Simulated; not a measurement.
# Could B₂Ru exist in this structure?

Plane-wave DFT with scalar-relativistic PAW potentials. The crystal relaxes under PBE to Pmmn with a = 2.877 Å, b = 4.652 Å, c = 4.051 Å, 9.04 Å³/atom. No spin polarisation.

```cif
data_structure
_symmetry_space_group_name_H-M 'Pmmn:1'
_symmetry_Int_Tables_number 59
_cell_length_a 2.8770
_cell_length_b 4.6521
_cell_length_c 4.0512
_cell_angle_alpha 90.000
_cell_angle_beta 90.000
_cell_angle_gamma 90.000
_cell_volume 54.22
loop_
_atom_site_label
_atom_site_type_symbol
_atom_site_symmetry_multiplicity
_atom_site_Wyckoff_symbol
_atom_site_fract_x
_atom_site_fract_y
_atom_site_fract_z
_atom_site_occupancy
B1 B 4 e 0.00000 0.80422 0.36365 1
Ru1 Ru 2 a 0.00000 0.00000 0.84811 1
```

Question: Test it against the elements, against displacements at the zone centre and against strain.

Answer:
- Energy over the elements: -0.288 eV/atom (PBE, standard states in the same functional, gases uncorrected)
- Optical modes at Γ: all 15 real, 141 to 819 cm⁻¹ (PBEsol, no gap at this level, so no LO-TO term)
- Least eigenvalue of the elastic tensor: 108 GPa (PBEsol, smearing 0.15 eV on a cell relaxed with it; where the run has no gap this value hangs on mesh and smearing)

It passes all three tests. So it is a local minimum against everything tried and bound against the elements. Modes at other wave vectors, other structures and decomposition into other compounds weren't tested here. The modes and the tensor belong to cells relaxed at their own level (8.84 Å³/atom for the tensor), not to the cell shown.

Timing: 7 timed runs behind this took 0.59 s to 9.5 min of wall time each (median 5.1 s), on 2 to 8 threads of Arm Neoverse V2 (where recorded). Among them: PBE cell relaxation (6 atoms), 50 s on 2 threads; PBEsol phonon run, 2 min on 2 threads; PBEsol elastic-constant run (6 atoms), 9.5 min on 2 threads. Each time covers all that its run computed. Some hosts were shared with other jobs. The program was a development build.
